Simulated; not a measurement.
Starting structure of a cell relaxation (symmetry kept):

```cif
data_structure
_symmetry_space_group_name_H-M 'Pm-3m'
_symmetry_Int_Tables_number 221
_cell_length_a 4.4929
_cell_length_b 4.4929
_cell_length_c 4.4929
_cell_angle_alpha 90.000
_cell_angle_beta 90.000
_cell_angle_gamma 90.000
_cell_volume 90.69
loop_
_atom_site_label
_atom_site_type_symbol
_atom_site_symmetry_multiplicity
_atom_site_Wyckoff_symbol
_atom_site_fract_x
_atom_site_fract_y
_atom_site_fract_z
_atom_site_occupancy
Rb1 Rb 1 a 0.00000 0.00000 0.00000 1
Cd1 Cd 1 b 0.50000 0.50000 0.50000 1
F1 F 3 c 0.00000 0.50000 0.50000 1
```

These are results of DFT PBE+D3(BJ), scalar-relativistic, plane waves, PAW, not measurements.

Settings: cutoff 420 eV, Γ-centred mesh 6×6×6 on the computed 5-atom cell, Gaussian smearing of 0.02 eV; no spin polarisation.

Q: What does it relax to?

A: The volume decreases by 0.38 Å³/atom to 17.76 Å³/atom, and the energy falls by 1.4 meV/atom. Final structure:
```
Rb Cd F
1.0
     4.46102    0.00000    0.00000
     0.00000    4.46102    0.00000
     0.00000    0.00000    4.46102
Rb Cd F
1 1 3
Direct
  0.00000 0.00000 0.00000
  0.50000 0.50000 0.50000
  0.00000 0.50000 0.50000
  0.50000 0.00000 0.50000
  0.50000 0.50000 0.00000
```

Symmetry holds off the tilts and polar distortions that many cubic perovskites undergo.

Cost: 1 run of about 0.25 core-minutes, on Arm Neoverse V1 (shared hosts).